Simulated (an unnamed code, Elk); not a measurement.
## Ti L2,3-edge absorption of TiOs

```
Ti Os
1.0
     3.08463    0.00000    0.00000
     0.00000    3.08463    0.00000
     0.00000    0.00000    3.08463
Ti Os
1 1
Direct
  0.50000 0.50000 0.50000
  0.00000 0.00000 0.00000
```

Atom numbers follow the list: Ti1, Os2.

Structure from Materials Project entry mp-291 (possibly hypothetical), not relaxed further.

Method: Elk 11.2.3 with local patches, DFT, PBE, all-electron APW+lo, Dirac cores, scalar-relativistic bands with second-variational spin-orbit coupling.

Sampling and basis: a Γ-centred 9×9×9 k mesh, Fermi–Dirac smearing of 0.272 eV, R·Kmax = 8 on the mean sphere radius, lmax = 10, no spin polarisation; the unnamed code's LAPW agrees with Elk's plain run of this crystal in finding no gap (where the two part, Elk's levels and gaps are left out); Elk's second-variational spin–orbit coupling lacks p1/2 local orbitals, so p splittings of heavy atoms come out low, by 10 to 20 %.

The Ti 2p shell is put among the bands by a local orbital, and Im ε is summed over dipole transitions between independent particles: no core hole and no many-body shifts, Lorentzian width 0.27 eV, then smoothed by a Gaussian of σ = 0.45 eV. The mean is that of the xx, yy and zz components. Energies count from the threshold (the core level to the lowest empty state), 437 eV on the Kohn–Sham scale; measured edges lie higher. Transitions from the deeper spin–orbit partner start 5.7 eV higher, and overlap the range shown. Heights depend on the basis, and the smearing of the occupations adds weight just under the threshold. Peak positions grow less certain, by 1 to 2 eV, past some 12 eV over an onset, and fine ripples come from the finite k mesh.

Intensity scaled to 100 at the maximum of the mean:

```
E − threshold (eV)  mean
              -1.4     4
              -0.5     8
               0.3    29
               1.1    78
               1.9   100
               2.8    92
               3.6    67
               4.4    39
               5.2    28
               6.0    32
               6.9    49
               7.7    59
               8.5    59
               9.3    48
              10.2    29
              11.0    23
              11.8    20
              12.6    20
              13.5    20
              14.3    21
              15.1    24
              15.9    23
              16.8    17
              17.6    14
```

(1) List the distinct peaks of the mean spectrum (prominence of 5 units or more within this range), on the full energy grid.

Results:

(1) 1.9 eV (100), 8.1 eV (60).

Wall-clock times with 2 atoms in the input: unnamed code, 18 s, on one thread of Arm Neoverse V2 (where recorded). Time covers all that its run computed. Some hosts were shared, and the unnamed code was a development build.
